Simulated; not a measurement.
# NaTiO2: the effect of target pressure

The system is NaTiO2.

```xyz
4
Lattice="1.5066 0.8698 5.3990 -1.5066 0.8698 5.3990 0.0000 -1.7397 5.3990" Properties=species:S:1:pos:R:3 pbc="T T T"
Ti    0.0000    0.0000    8.0986
Na    0.0000    0.0000    0.0000
O     0.0000    0.0000    3.8257
O     0.0000    0.0000   12.3714
```

The cell comes from a database or a generator and needn't be the stable form of this composition.

Alike in all runs:

```yaml
Program: an electronic-structure code
Task: relaxation of cell and atoms
Functional: PBEsol
Potentials_or_basis: built-in PAW
Cutoff: "420 eV (not typed: the program's choice for these potentials)"
k_mesh: 10 × 10 × 10
Occupations: fermi-dirac, width 0.05 eV
Spin: no spin polarisation
```

Each run relaxes the cell or the atoms first.

One run gave: relaxed volume 8.84 Å³/atom. Which target pressure did it use?
A. 10 GPa
B. 5 GPa
C. 30 GPa
D. 20 GPa
E. 2 GPa

C.

```tsv
target pressure	relaxed volume (Å³/atom)
0 GPa	10.34
2 GPa	10.19
5 GPa	9.99
10 GPa	9.69
20 GPa	9.22
30 GPa	8.84
```

Caveats: the plane-wave basis is chosen anew once the cell has moved, so the energies of steps on either side of that aren't comparable; an odd number of electrons without spin polarisation forces a metal; a magnetic or distorted state may lie lower; the PAW data sets come from PBE, with cores solved anew for the run's functional, which leaves a small shift of forces and pressure; the volume moved by over 15 % (some runs).

Time and hardware: 6 timed runs behind this (PBEsol cell relaxation; inputs of 4 atoms) took 22 to 35 s of wall time each (median 25 s), on 2 threads of Arm Neoverse V1. Launch command: `dft run input.yaml --threads 2 --pin off --max-ram 5632MiB --backend cpu --events-out ev --progress --plain --runs-dir out`. The hosts were shared, and the program was a development build.
